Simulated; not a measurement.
**AgAu under changes of volume**

One of the cells (17.408 Å³/atom); the others are scaled copies at fixed shape and fractional positions:

```
CELL_PARAMETERS angstrom
1.45759 0.84154 4.73064
-1.45759 0.84154 4.73064
0.00000 -1.68308 4.73064
ATOMIC_POSITIONS crystal
Au 0.50000 0.50000 0.50000
Ag 0.00000 0.00000 0.00000
```

The cell comes from a database or a generator and needn't be the stable form of this composition.

```yaml
Program: an electronic-structure code
Functional: LDA
Potentials_or_basis: all-electron LAPW, scalar-relativistic
Cutoff: 242 eV (chosen from the basis error)
Basis_error_allowed: 0.001 eV/atom
k_mesh: 11 × 11 × 11
Occupations: fermi-dirac, width 0.05 eV
Spin: no spin polarisation
```

```tsv
volume (Å³/atom)	energy over the lowest point (meV/atom)	pressure (GPa)
16.364	0.00	-0.9
16.712	5.58	-4.1
17.060	17.61	-6.9
17.408	35.21	-9.3
17.756	57.62	-11.3
18.104	84.17	-13.1
18.453	?	?
```

Problem. What does the run at 18.453 Å³/atom give?

Solution. Energy over the lowest point 114.27 meV/atom; pressure -14.6 GPa.

Worked out: A Birch-Murnaghan fit of order 3 (a polynomial in V^(-2/3)) to the other rows has its minimum at 16.27 Å³/atom, just outside them, with B0 = V·E''(V) = 166 GPa and B' = 5.7 at fixed shape and positions, which overstates the stiffness. It gives 114.36 meV/atom at 18.453 Å³/atom, against the run's 114.27, and -dE/dV = -14.6 GPa, against -14.6.

Energies are extrapolated to zero smearing.

Timing: 7 timed runs behind this (LDA single point; inputs of 2 atoms) took 1.8 to 2.4 min of wall time each (median 2 min), on one thread of Intel Xeon at 2.5 GHz (Skylake/Cascade Lake). Launch command: `dft run input.yaml --threads 1 --pin off --max-ram 3072MiB --backend cpu --events-out ev --progress --plain --runs-dir out`. The hosts were shared, so the times are rough. The program was a development build.
